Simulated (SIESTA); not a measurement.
The system is Zn2SeS.

```
CELL_PARAMETERS angstrom
1.95375 1.12800 6.38365
-1.95375 1.12800 6.38365
0.00000 -2.25600 6.38365
ATOMIC_POSITIONS crystal
Se 0.62453 0.62453 0.62453
Zn 0.49638 0.49638 0.49638
Zn 0.00374 0.00374 0.00374
S 0.12535 0.12535 0.12535
```

The cell comes from a database or a generator and needn't be the stable form of this composition.

| Item | Value |
| --- | --- |
| Program | SIESTA 5.4.2 |
| Task | single point |
| Functional | PBEsol |
| Potentials or basis | PseudoDojo 0.4 standard (PBEsol files) |
| Basis | DZP (energy shift 0.003 Ry; two zetas on semicore shells) |
| Grid cutoff | 800 Ry |
| Energy shift | 0.003 Ry |
| k mesh | 8 × 8 × 8 |
| Occupations | fermi-dirac, width 0.05 eV |
| Spin | no spin polarisation |

On this cell: pressure -0.4 GPa; largest force 0.134 eV/Å; band gap on the k mesh 1.72 eV, direct.

The same run follows on a disturbed copy (atoms moved at random, drawn with an rms of 0.05 Å):

```
Se Zn S
1.0
     1.95375    1.12800    6.38365
    -1.95375    1.12800    6.38365
     0.00000   -2.25600    6.38365
Se Zn S
1 2 1
Direct
  0.63373 0.62312 0.62280
  0.49118 0.49425 0.49090
  0.00647 0.00250 0.00627
  0.11868 0.11489 0.13353
```

Task: What does the disturbed cell give?

Result: The energy moves by +17.4 meV/atom; pressure 0.0 GPa; largest force 0.808 eV/Å; band gap on the k mesh 1.54 eV, direct.

Forces on the atoms (eV/Å):
```
Se  -0.107 -0.156 -0.752
Zn   0.097 -0.241  0.520
Zn   0.089  0.126 -0.524
S   -0.079  0.271  0.757
```

Stress tensor (GPa, compression positive):
```
 0.18 -0.31  0.21
-0.31 -0.09 -0.08
 0.21 -0.08 -0.04
```

Caveats: short orbitals over semicore shells can move pressures by several GPa; the valence orbitals were made in a potential fitted to the semicore shell under them, which widens gaps by tenths of an eV or more; the basis of atomic orbitals isn't converged, which shifts pressures, moduli and gaps.

A k mesh can miss the band edges.

Of two timed runs behind this (PBEsol single point; inputs of 4 atoms), the shorter needed 1.8 min of wall time and the longer 1.9 min, on one thread of AMD EPYC 9R45 (Zen 5). Launch command of the longer: `siesta < Zn2SeS.fdf > Zn2SeS.out 2>&1`. The hosts were shared with other jobs.
